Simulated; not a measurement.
## How much do the gradients of MgF2 with an F vacancy depend on the method?

Cell: a supercell of MgF2 (space group Pa-3) built from a computed structure from the Materials Project (it need not be an observed phase), with the ions relaxed around the defect (PBE).

```yaml
crystal:
  lattice:
    - [0.00000, 5.01234, 5.01234]
    - [5.01234, 0.00000, 5.01234]
    - [5.01234, 5.01234, 0.00000]
  atoms:
    - { symbol: Mg, position: [0.49856, 0.00432, 0.99856] }
    - { symbol: Mg, position: [0.00009, 0.49972, 0.50009] }
    - { symbol: Mg, position: [0.00159, 0.99910, 0.49972] }
    - { symbol: Mg, position: [0.49781, 0.50090, 0.00417] }
    - { symbol: Mg, position: [0.99712, 0.50090, 0.99781] }
    - { symbol: Mg, position: [0.49958, 0.99910, 0.50159] }
    - { symbol: Mg, position: [0.99972, 0.99910, 0.99958] }
    - { symbol: Mg, position: [0.50417, 0.50090, 0.49712] }
    - { symbol: F, position: [0.83131, 0.00606, 0.33131] }
    - { symbol: F, position: [0.51242, 0.83222, 0.32637] }
    - { symbol: F, position: [0.00744, 0.32853, 0.82997] }
    - { symbol: F, position: [0.83406, 0.32853, 0.50744] }
    - { symbol: F, position: [0.32899, 0.83222, 0.01242] }
    - { symbol: F, position: [0.32997, 0.32853, 0.33406] }
    - { symbol: F, position: [0.82637, 0.83222, 0.82899] }
    - { symbol: F, position: [0.16970, 0.17364, 0.16809] }
    - { symbol: F, position: [0.66613, 0.66766, 0.67130] }
    - { symbol: F, position: [0.66809, 0.17364, 0.98856] }
    - { symbol: F, position: [0.17130, 0.66766, 0.49491] }
    - { symbol: F, position: [0.99491, 0.66766, 0.16613] }
    - { symbol: F, position: [0.48856, 0.17364, 0.66970] }
    - { symbol: F, position: [0.17214, 0.98358, 0.67214] }
    - { symbol: F, position: [0.66992, 0.49024, 0.16992] }
```

Atom numbers follow the list; atoms alike are taken as one site, whose name carries the number of the first.

First run. Computed with an electronic-structure code: DFT, PBE, plane waves and PAW, scalar-relativistic, collinear spin, 420 eV cutoff, Γ-centred 3×3×3 k-points, Fermi–Dirac smearing 0.01 eV. Start moments as typed (μB): 0 0 0 0.5 0.5 0 0 0.5 0 0 0 0 0 0 0 0 0 0 0 0 0 0 0 by atom.

```tsv
site	atom	V_zz (10²¹ V/m²)	η	m (μB)
Mg1	1	1.21	0.00	0.00
Mg2	2	1.36	0.00	0.00
Mg3	3	1.32	0.10	0.00
Mg4	4	1.38	0.42	0.02
F9	9	-4.97	0.00	0.00
F10	10	-4.94	0.01	0.01
F11	11	-5.19	0.03	0.01
F16	16	-5.25	0.19	0.02
F17	17	-4.73	0.15	0.02
F22	22	-4.76	0.00	0.01
F23	23	-5.08	0.00	0.00
```

Second run. The same atoms and settings, except that the functional is r2SCAN and the cutoff is 500 eV.

(1) What does the second run give?

Answers

(1) 

| site | atom | V_zz | η | change of V_zz | m (μB) |
| --- | --- | --- | --- | --- | --- |
| Mg1 | 1 | 1.19 | 0.00 | -0.02 | 0.00 |
| Mg2 | 2 | 1.32 | 0.00 | -0.04 | 0.00 |
| Mg3 | 3 | 1.29 | 0.11 | -0.03 | 0.00 |
| Mg4 | 4 | 1.33 | 0.37 | -0.05 | 0.02 |
| F9 | 9 | -4.90 | 0.00 | +0.07 | 0.00 |
| F10 | 10 | -4.86 | 0.02 | +0.08 | 0.01 |
| F11 | 11 | -5.13 | 0.04 | +0.06 | 0.01 |
| F16 | 16 | -5.17 | 0.18 | +0.08 | 0.02 |
| F17 | 17 | -4.67 | 0.15 | +0.06 | 0.02 |
| F22 | 22 | -4.74 | 0.00 | +0.02 | 0.01 |
| F23 | 23 | -5.01 | 0.00 | +0.07 | 0.00 |

The largest change of V_zz is on F10, from -4.94 to -4.86. In per cent, |V_zz| changes by -4 to -2 on Mg, -2 to 0 on F (all sites that start above 0.5).

The defect repeats with the cell of 23 atoms, so it feels its images: sites between two images don't show the values beside a lone defect, and zeros or small values of η there can come from the images' arrangement. F and Mg carry a gradient in the pure host already, so the values there aren't the defect's effect alone. The relaxation keeps the symmetry of the vacancy's site, so distortions that break it, Jahn–Teller ones too, aren't explored.
For the second run: The program didn't check the stability of this electronic state in full, so a lower one may lie near.

Timing: of two timed runs behind this (inputs of 23 atoms), the shorter took 2.5 min of wall time and the longer 4.2 min, on one thread of Arm Neoverse V1. Launch command: `dft run input.yaml --threads 1 --pin off --max-ram 3072MiB --backend cpu --events-out ev --progress --plain --runs-dir out`. The machines were shared, so the times are rough. The program was a development build.
